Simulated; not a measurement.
# Hf2Au: one contact scaled

One table from this session's results is given with a row withheld; the runs are named, their logs left out.

Method: DFT PBE, with the methods named in each step.

7 further runs of the same task are left out: 6 that didn't finish, 1 set aside as unsound or not needed.

## The system as given

Symmetry: I4/mmm, No. 139, tetragonal system. Conventional cell: a = 3.224 Å, b = 3.224 Å, c = 11.641 Å, α = 90.00°, β = 90.00°, γ = 90.00°. Hf (site symmetry 4mm) has 4 Au at 2.96 Å and 8 Hf at 3.07 to 3.22 Å as nearest neighbours. Au (site symmetry 4/mmm) is surrounded by 8 Hf at 2.96 Å and 4 Au at 3.22 Å.

Coordinates:

```cif
data_structure
_symmetry_space_group_name_H-M 'P 1'
_symmetry_Int_Tables_number 1
_cell_length_a 6.2508
_cell_length_b 6.2508
_cell_length_c 6.2508
_cell_angle_alpha 150.109
_cell_angle_beta 150.109
_cell_angle_gamma 42.781
_cell_volume 60.50
loop_
_atom_site_label
_atom_site_type_symbol
_atom_site_fract_x
_atom_site_fract_y
_atom_site_fract_z
_atom_site_occupancy
Hf1 Hf 0.66190 0.66190 0.00000 1
Hf2 Hf 0.33810 0.33810 0.00000 1
Au1 Au 0.00000 0.00000 0.00000 1
```

Atoms are numbered in the order of the input: Hf1, Hf2, Au3.

The first run:

Input file input.yaml:

```yaml
crystal:
  lattice:
    - [-1.6120799841, 1.6120799841, 5.82025671]
    - [1.6120799841, -1.6120799841, 5.82025671]
    - [1.6120799841, 1.6120799841, -5.82025671]
  atoms:
    - { symbol: Hf, position: [0.66190392, 0.66190392, 0.0] }
    - { symbol: Hf, position: [0.33809608, 0.33809608, 0.0] }
    - { symbol: Au, position: [0.0, 0.0, 0.0] }
kpoints:
  mp_grid: { grid: [13, 13, 13] }
scf:
  occupations: { method: fermi_dirac, width: 0.05 }
hamiltonian:
  xc: pbe
  pseudopotentials: { kind: all_electron, lapw: { basis_error: 0.001 } }
output:
  forces: true
  stress: true
  eigenvalues: true
  populations: true
```

On the command line:

```
> dft run input.yaml --threads 1 --pin off --max-ram 3072MiB --backend cpu --events-out ev --progress --plain --runs-dir out
```

Among the steps run: The bond as given, LAPW; Shortest bond scaled by 1, norm-conserving; Shortest bond scaled by 0.88, norm-conserving.

One of the session's tables, all rows but one given; the rest of the session is left out.

```
             method  length (Å)  F from the given length (eV/cell)  force along the bond (eV/Å)  pressure (GPa)  largest force (eV/Å)
               LAPW       2.958                              0.000                        0.031            3.33                 0.096
                PAW       1.716                             15.366                       60.327           98.80                60.629
                PAW       1.893                              7.763                       29.716           55.18                30.110
                PAW       2.248                              1.872                        8.044           18.64                 8.502
                PAW       2.603                              0.311                        1.993            6.22                 2.356
                PAW       2.958                              0.000                        0.031            3.31                 0.098
PAW (source dft)       1.716                                  –                       58.336           95.93                58.638
    norm-conserving       2.603                                  ?                            ?               ?                     ?
    norm-conserving       2.958                              0.000                        0.030            3.43                 0.094
```

Estimate the missing values for norm-conserving, 2.603.

As computed: F from the given length (eV/cell): 0.311; force along the bond (eV/Å): 1.992; pressure (GPa): 6.33; largest force (eV/Å): 2.353.

Caveats from the session: Rows by PAW come from runs of the same series that aren't printed here. Warnings in the runs' records: gradients without spin orbit.

Time and hardware: 9 timed runs behind this (inputs of 3 atoms) took 16 s to 6.1 min of wall time each (median 87 s), on one thread of Intel Xeon 6975P-C (Granite Rapids). The hosts were shared, so the times are rough. The program was a development build.
